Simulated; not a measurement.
**Ti2AlN: how the energy converges with the cutoff**

Ti2AlN, P6_3/mmc, a = 2.980 Å, c = 13.624 Å. The structure is a Materials Project entry; whether it is the stable form wasn't checked. The program: PBE, PAW, cutoff varied, Γ-centred 12×12×4 mesh on 8 atoms, Gaussian smearing 0.10 eV; no spin polarisation. Single points at one geometry, the cutoff alone changed; ΔE is the energy at zero smearing over the run at 850 eV (runs within 0.3 meV/atom of it are left out). The runs up to 380 eV lie under the cutoff recommended for these PAW datasets.

| cutoff (eV) | ΔE (meV/atom) |
| --- | --- |
| 150 | 14065.11 |
| 200 | 3431.35 |
| 250 | 801.51 |
| 300 | 152.53 |
| 350 | 22.84 |
| 380 | 7.73 |
| 420 | 2.41 |
| 460 | 1.11 |
| 520 | 0.56 |
| 600 | ? |

Assume ΔE falls exponentially with the cutoff, fit y = ln ΔE against x, the cutoff in eV, to the other rows, and predict the missing value.

y = 9.551, 8.141, 6.686, 5.027, 3.129, 2.045, 0.880, 0.104, -0.580. Means x = 336.7, y = 3.8870; Σ(Δx)² = 120200, ΣΔxΔy = -3549; the slope is their ratio. y = 13.83 − 0.02953 x, a factor of ten per 78 eV. At 600 eV this gives ΔE = 0.02 meV/atom. The run gave 0.31, a ratio of 0.06. Between neighbouring rows the decay runs from a factor of ten per 61 eV to one per 311 eV, so one exponential is only a rough guide. The fast fall gives way to a slow tail, so a fit to low cutoffs promises convergence too early.

Cost: 12 of the runs behind this (PBE single point; inputs of 8 atoms) took 6 to 44 s of wall time each (median 15 s), on 2 threads of Intel Xeon at 2.5 GHz (Skylake/Cascade Lake). Launch command: `dft run input.yaml --threads 2 --pin off --max-ram 5120MiB --backend cpu --events-out ev --progress --plain --runs-dir out`. The hosts were shared, and the program was a development build.
